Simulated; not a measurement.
# GeSe (Pnma): band structure with PBE

Aim: the band structure of GeSe with PBE.

Everything below comes from runs of the program. Logs are shortened: lines on timing, memory, paths and dates and some standing lists are left out, and cuts for length are marked.

**1. Starting point**

It takes space group Pnma (No. 62, orthorhombic). Conventional cell: a = 10.790 Å, b = 3.820 Å, c = 4.380 Å, α = 90.00°, β = 90.00°, γ = 90.00°. Se (site symmetry m) has 3 Ge at 2.54 to 2.58 Å as nearest neighbours. Around Ge (site symmetry m) lie 3 Se at 2.54 to 2.58 Å.

**2. Band structure, PBE**

Input file input.yaml:

```yaml
crystal:
  lattice:
    - [10.79, 0.0, 0.0]
    - [0.0, 3.82, 0.0]
    - [0.0, 0.0, 4.38]
  atoms:
    - { symbol: Se, position: [0.148, 0.25, 0.503] }
    - { symbol: Se, position: [0.648, 0.25, 0.997] }
    - { symbol: Se, position: [0.352, 0.75, 0.003] }
    - { symbol: Se, position: [0.852, 0.75, 0.497] }
    - { symbol: Ge, position: [0.879, 0.25, 0.106] }
    - { symbol: Ge, position: [0.379, 0.25, 0.394] }
    - { symbol: Ge, position: [0.621, 0.75, 0.606] }
    - { symbol: Ge, position: [0.121, 0.75, 0.894] }
hamiltonian:
  xc: pbe
  pseudopotentials: { kind: paw }
kpoints:
  mp_grid: { grid: [3, 7, 6] }
  band_path:
    path:
      - [[0.0, 0.0, 0.0], [0.0, 0.5, 0.0], [0.0, 0.5, 0.5], [0.0, 0.0, 0.5], [0.0, 0.0, 0.0], [0.5, 0.0, 0.0], [0.5, 0.5, 0.0], [0.5, 0.5, 0.5], [0.5, 0.0, 0.5], [0.5, 0.0, 0.0]]
      - [[0.0, 0.0, 0.5], [0.5, 0.0, 0.5]]
      - [[0.5, 0.5, 0.0], [0.0, 0.5, 0.0]]
      - [[0.0, 0.5, 0.5], [0.5, 0.5, 0.5]]
    npoints: 10
scf:
  occupations: { method: fermi_dirac, width: 0.05 }
  n_extra_bands: 20
output:
  forces: true
  stress: true
  eigenvalues: true
  fatbands: false
```

Potentials or basis: built-in PAW.

Started as:

```
$ dft run input.yaml --threads 4 --pin off --max-ram 11264MiB --backend cpu --events-out ev --progress --plain --runs-dir out
```

Standard output:

```text
Warning: RAYON_NUM_THREADS=4 ignored (pool sized by the plan → 4); use --threads N
scf.n_extra_bands = 20 over 60 filled bands (N_el = 120.0): the run solves 80 bands
Engine: dft, x86_64-unknown-linux-gnu
Pseudopotentials: kind: paw
Pseudopotential: Se, paw, valence charge 16, recommended cutoff 420 eV (normal), Se.paw
Pseudopotential: Ge, paw, valence charge 14, recommended cutoff 420 eV (normal), Ge.paw
Functional definition: PBE
  parameter kappa = 0.804
  parameter beta = 0.06672455060314922
  exchange = pbe_x(kappa = kappa, mu = beta*pi^2/3)
  correlation = pbe_c(beta = beta)
Crystal: 8 atoms, lattice volume = 180.534 Å³
Basis set: ecut = 420 eV, 3547 PW (Γ), exchange–correlation on 150×54×60 points (8 copies of the dense FFT grid, shifted against one another)
Bands: 80, of which v1, the nominal top of the filled ones, is band 60 counted from 1 (59 counted from 0)
Symmetry: 8 space group operations
Space group: Pnma (ITA 62), of the structure as read, at distance tolerance 5.7e-5 Å
k-points: 32 of 126
Non-local potential: Se, projectors of the file, l = 0: 2, l = 1: 2, l = 2: 3, l = 3: 1
Non-local potential: Ge, projectors of the file, l = 0: 2, l = 1: 2, l = 2: 3, l = 3: 1
PAW form: soft (Blöchl's): semilocal exchange-correlation on the pseudo side does not see the compensation charge
PAW one-centre angular grid: Se, 590 points (default); XC on 64 Gauss nodes
PAW one-centre angular grid: Ge, 590 points (default); XC on 64 Gauss nodes
Initial density: superposition of atomic densities (neutral atoms: chi_scale 0, normalization atom), corrected by the library's trained network
Initial wavefunctions: pseudopotential atomic-orbital guess
Functional: x = pbe(κ = 0.804, μ = 0.2195149727645171), c = pbe(β = 0.06672455060314922)
SCF iter   1: F=—  HF=-39057.943286 eV  |F-HF|=—  |Δ(HF+E_count)|=         —  Δρ=1.39e-3  dr2=4.32e-3  ethr=1.77e-3  ⟨swp⟩=5.7  Hψ=9348  notcnv=0  defer=111
preconditioner: auto → Resta (q_TF=auto, 2.549 Å⁻¹)  ε∞=2.4  [insulator: Δε(μ)=0.636 eV  Ē_g=20.654 eV  σ=0.050 eV  W_gap=1.00  n_scr=56 (ndim 8)  ℏωp=24.7 eV  f_vac=0.000  D(μ)=0.00/eV (n_scr^D=0)  ε∞_Penn≈2.4]
SCF iter   2: F=—  HF=-39057.941303 eV  |F-HF|=—  |Δ(HF+E_count)|=   1.98e-3  Δρ=6.96e-4  dr2=8.43e-4  ethr=3.60e-6  ⟨swp⟩=2.1  Hψ=4857  notcnv=0  defer=213
SCF iter   3: F=—  HF=-39057.941728 eV  |F-HF|=—  |Δ(HF+E_count)|=   4.25e-4  Δρ=1.99e-4  dr2=5.24e-5  ethr=7.03e-7  ⟨swp⟩=2.0  Hψ=4113  notcnv=0  defer=213
SCF iter   4: F=—  HF=-39057.941714 eV  |F-HF|=—  |Δ(HF+E_count)|=   1.43e-5  Δρ=7.94e-5  dr2=8.99e-6  ethr=4.36e-8  ⟨swp⟩=2.0  Hψ=4113  notcnv=0  defer=213
SCF iter   5: F=—  HF=-39057.941723 eV  |F-HF|=—  |Δ(HF+E_count)|=   9.32e-6  Δρ=1.49e-5  dr2=3.92e-7  ethr=7.49e-9  ⟨swp⟩=2.0  Hψ=2833  notcnv=0  defer=213
SCF iter   6: F=-39057.941723 eV  HF=-39057.941723 eV  |F-HF|=5.19e-8  |Δ(HF+E_count)|=   2.45e-7  Δρ=5.58e-6  dr2=4.38e-8  ethr=8.33e-11  ⟨swp⟩=9.8  Hψ=12170  notcnv=0
SCF 1 converged in 6 iterations: F = -39057.941723 eV  dr2 = 4.38e-8
NSCF: frozen V_eff on 124 k-points
SCF converged after 6 iterations
Free energy (F): -39057.941723 eV
Harris-Foulkes:  -39057.941723 eV  (|F-HF|=5.19e-8)
Internal energy: -39057.941685 eV  (E = F + TS)
E sigma→0 (E₀):  -39057.941704 eV
Entropy (-TS):   -0.000038 eV (-0.005 meV/atom)
Fermi energy:    9.227226 eV
--- Per-component energies (eV) ---
  E_band       = -2051.053881
  E_kinetic    = 914.005257
  E_local      = -18633.291057  (includes V_loc(G=0)·N_el)
  E_nonlocal   = -725.105030
  E_hartree    = 8692.390432
  E_xc         = -719.343151
  E_vxc        = -650.586491  (∫ρ·V_xc dr)
  E_paw        = -15705.686633  (= ΣΔE_a)
  E_vpaw       = -340.866129  (= ΣTr[D̂ρ^β])
  E_aug_tail   = -0.001201  (compensation charges beyond the density's cutoff)
  E_ewald      = -12880.910302
  E_smearing   = -0.000038  (= −TS)
  E_closure    = 0.000000  (closes the sum)
  Σ components = -39057.941723   (vs F -39057.941723, Δ=0.00e0)
--- Forces (eV/Å), atoms counted from 1 ---
  atom   1  Se    -0.25026684    -0.00000000    -0.02810156
  atom   2  Se    -0.25026684     0.00000000     0.02810156
  atom   3  Se     0.25026684    -0.00000000    -0.02810156
  atom   4  Se     0.25026684     0.00000000     0.02810156
  atom   5  Ge     0.19690673    -0.00000000    -0.02772537
  atom   6  Ge     0.19690673     0.00000000     0.02772537
  atom   7  Ge    -0.19690673    -0.00000000    -0.02772537
  atom   8  Ge    -0.19690673     0.00000000     0.02772537
  max |Σ_I F_I| component: 2.78e-17 eV/Å
--- Stress (GPa, compression-positive) ---
        3.825639       0.000000       0.000000
        0.000000       3.176463      -0.000000
        0.000000      -0.000000       2.581279
  P = ⅓ Tr σ = 3.1945 GPa (31.945 kbar)
--- Band table (eV; the first three rows and the last of 32) ---
  k-point 0: bands = ["-38.7447", "-38.7446", "-38.7445", "-38.7444", "-38.7437", "-38.7436", "-38.7433", "-38.7432", "-38.7111", "-38.7108", "-38.7107", "-38.7104", "-38.7043", "-38.7041", "-38.7041", "-38.7039", "-38.6947", "-38.6946", "-38.6941", "-38.6940", "-15.6839", "-15.6814", "-15.6799", "-15.6791", "-15.6783", "-15.6781", "-15.6776", "-15.6765", "-15.6520", "-15.6516", "-15.6469", "-15.6456", "-15.6448", "-15.6440", "-15.6301", "-15.6272", "-15.6270", "-15.6264", "-15.6239", "-15.6233", "-5.7552", "-5.3707", "-4.2830", "-3.6631", "0.6707", "1.3796", "2.9131", "3.5014", "3.5125", "4.9764", "5.1694", "5.3353", "5.4737", "5.9376", "6.8390", "7.0162", "7.5534", "7.7836", "8.0626", "8.7948", "9.5303", "11.5417", "11.6319", "11.6536", "11.9441", "12.3595", "12.3679", "13.1612", "13.8048", "14.2870", "14.6303", "14.9776", "15.6934", "15.8079", "16.0724", "16.5682", "16.5788", "17.6034", "17.7828", "17.8139"]
  k-point 1: bands = ["-38.7447", "-38.7446", "-38.7445", "-38.7444", "-38.7437", "-38.7436", "-38.7433", "-38.7432", "-38.7110", "-38.7108", "-38.7107", "-38.7104", "-38.7043", "-38.7041", "-38.7040", "-38.7039", "-38.6946", "-38.6945", "-38.6941", "-38.6940", "-15.6835", "-15.6810", "-15.6802", "-15.6793", "-15.6787", "-15.6781", "-15.6777", "-15.6767", "-15.6511", "-15.6507", "-15.6467", "-15.6456", "-15.6449", "-15.6442", "-15.6299", "-15.6273", "-15.6271", "-15.6262", "-15.6242", "-15.6235", "-5.6195", "-5.2430", "-4.2827", "-3.7271", "0.2642", "1.2258", "2.1700", "2.9330", "3.6138", "5.2817", "5.6376", "5.7826", "6.0866", "6.0909", "6.9065", "7.4071", "7.5467", "7.5887", "8.2474", "8.7063", "9.6771", "10.9804", "11.5227", "11.6531", "11.7511", "11.9164", "12.7192", "12.8287", "13.0937", "13.9411", "14.3406", "14.3979", "15.3358", "15.8856", "15.8919", "16.5982", "17.0111", "17.3511", "17.7087", "18.4699"]
  k-point 2: bands = ["-38.7447", "-38.7446", "-38.7445", "-38.7444", "-38.7436", "-38.7435", "-38.7434", "-38.7433", "-38.7109", "-38.7107", "-38.7107", "-38.7105", "-38.7042", "-38.7042", "-38.7040", "-38.7039", "-38.6945", "-38.6944", "-38.6942", "-38.6941", "-15.6824", "-15.6805", "-15.6802", "-15.6800", "-15.6797", "-15.6782", "-15.6781", "-15.6773", "-15.6490", "-15.6487", "-15.6462", "-15.6458", "-15.6454", "-15.6448", "-15.6294", "-15.6278", "-15.6269", "-15.6256", "-15.6251", "-15.6241", "-5.2451", "-4.8896", "-4.3895", "-3.9730", "-0.1738", "0.9136", "1.0347", "2.0528", "4.0621", "5.6638", "6.0902", "6.4900", "6.6907", "6.9141", "6.9657", "7.3047", "7.3998", "8.3438", "8.3922", "8.8925", "9.9975", "10.3005", "10.4962", "10.9716", "11.2523", "11.8516", "12.0536", "12.1320", "12.6472", "13.1679", "13.8359", "15.0309", "15.6292", "16.1351", "17.0305", "17.0471", "17.1076", "17.6215", "18.3607", "18.4554"]
  k-point 31: bands = ["-38.7447", "-38.7447", "-38.7447", "-38.7447", "-38.7431", "-38.7431", "-38.7430", "-38.7430", "-38.7107", "-38.7107", "-38.7107", "-38.7107", "-38.7042", "-38.7042", "-38.7042", "-38.7042", "-38.6942", "-38.6942", "-38.6941", "-38.6941", "-15.6861", "-15.6861", "-15.6852", "-15.6852", "-15.6725", "-15.6725", "-15.6719", "-15.6719", "-15.6500", "-15.6500", "-15.6480", "-15.6480", "-15.6408", "-15.6408", "-15.6374", "-15.6374", "-15.6222", "-15.6222", "-15.6211", "-15.6211", "-4.0366", "-4.0366", "-3.9364", "-3.9364", "0.7597", "0.7597", "1.0673", "1.0673", "3.7015", "3.7015", "4.0739", "4.0739", "4.8272", "4.8272", "5.3018", "5.3018", "7.0258", "7.0258", "7.5251", "7.5251", "11.3619", "11.3619", "11.9164", "11.9164", "13.6036", "13.6036", "13.7717", "13.7717", "15.2158", "15.2158", "15.8385", "15.8385", "16.1210", "16.1210", "16.6676", "16.6676", "18.4360", "18.4360", "19.1127", "19.1127"]
```

Wall time 15 s (4 threads of Intel Xeon Platinum 8375C at 2.90GHz (Ice Lake), shared host); peak memory 1.2 GiB.

What came out:

```
Free energy             : -39057.9417 eV
Pressure                : 3.2 GPa
Largest force           : 0.252 eV/Å
Band gap on the k mesh  : 0.64 eV, indirect (least direct gap 0.74 eV)
Band gap along the path : 0.65 eV, indirect (least direct gap 0.74 eV)
```

Forces on the atoms (eV/Å):
```
Se  -0.250  0.000 -0.028
Se  -0.250  0.000  0.028
Se   0.250  0.000 -0.028
Se   0.250  0.000  0.028
Ge   0.197  0.000 -0.028
Ge   0.197  0.000  0.028
Ge  -0.197  0.000 -0.028
Ge  -0.197  0.000  0.028
```

Levels at the corners of the path, in eV from the valence-band top:
```tsv
point	band 57	band 58	band 59	band 60	band 61	band 62	band 63	band 64
Γ	-1.32	-1.09	-0.81	-0.08	0.65	2.67	2.76	2.78
X	-1.47	-1.47	-1.21	-1.21	1.16	1.16	1.24	1.24
S	-2.26	-2.26	-1.55	-1.55	2.98	2.98	3.29	3.29
Y	-1.00	-1.00	-0.38	-0.38	1.36	1.36	2.11	2.11
Γ	-1.32	-1.09	-0.81	-0.08	0.65	2.67	2.76	2.78
Z	-1.63	-1.63	-0.39	-0.39	2.37	2.37	2.53	2.53
U	-1.60	-1.60	-1.60	-1.60	1.50	1.50	1.50	1.50
R	-1.49	-1.49	-1.49	-1.49	2.57	2.57	2.57	2.57
T	-0.63	-0.63	-0.47	-0.47	1.40	1.40	2.07	2.07
Z	-1.63	-1.63	-0.39	-0.39	2.37	2.37	2.53	2.53
Y	-1.00	-1.00	-0.38	-0.38	1.36	1.36	2.11	2.11
T	-0.63	-0.63	-0.47	-0.47	1.40	1.40	2.07	2.07
U	-1.60	-1.60	-1.60	-1.60	1.50	1.50	1.50	1.50
X	-1.47	-1.47	-1.21	-1.21	1.16	1.16	1.24	1.24
S	-2.26	-2.26	-1.55	-1.55	2.98	2.98	3.29	3.29
R	-1.49	-1.49	-1.49	-1.49	2.57	2.57	2.57	2.57
```
